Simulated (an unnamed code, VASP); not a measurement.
## One calculation of Li2S, two programs

```
CELL_PARAMETERS angstrom
0.00000 2.93463 2.93463
2.93463 0.00000 2.93463
2.93463 2.93463 0.00000
ATOMIC_POSITIONS crystal
Li 0.25000 0.25000 0.25000
Li 0.75000 0.75000 0.75000
S 0.00000 0.00000 0.00000
```

Alike in both runs: task single point; functional PBE; k mesh 8 × 8 × 8; occupations gaussian, width 0.02 eV; no spin polarisation.

|  | VASP | unnamed code |
| --- | --- | --- |
| version | VASP 6.6.1 | unnamed code |
| potentials or method | VASP PAW PBE potentials, release 64 (Li_sv, S) | scalar-relativistic, plane waves, PAW |
| plane-wave cutoff (eV) | 520 | 420 |
| valence electrons in the cell | 12 | 12 |

VASP gave:

* gap on the k mesh at the Fermi level (eV): 3.43
* least direct gap on the mesh (eV): 3.84

Which values does the unnamed code return?

gap on the k mesh at the Fermi level (eV): 3.43; least direct gap on the mesh (eV): 3.83.

The functional is the same, so the differences come from potentials, cutoffs and numerics.

 A k mesh can miss the band edges.

How long it took:

|  | VASP | unnamed code |
| --- | --- | --- |
| wall time | not given | 2.2 s |
| run on | 1 core | 1 thread |
| processor | Intel Xeon Platinum 8175M (Skylake/Cascade Lake) | not recorded |
| launch command | `mpirun -np 1 vasp_std > vasp.out` | `dft run input.yaml --threads 1 --pin off --max-ram 1331MiB --backend cpu --events-out ev --progress --plain --runs-dir out` |

Each time is that of a single run on a host shared with other jobs, which can slow it. A run may also have computed things that aren't shown. The unnamed code was a development build.
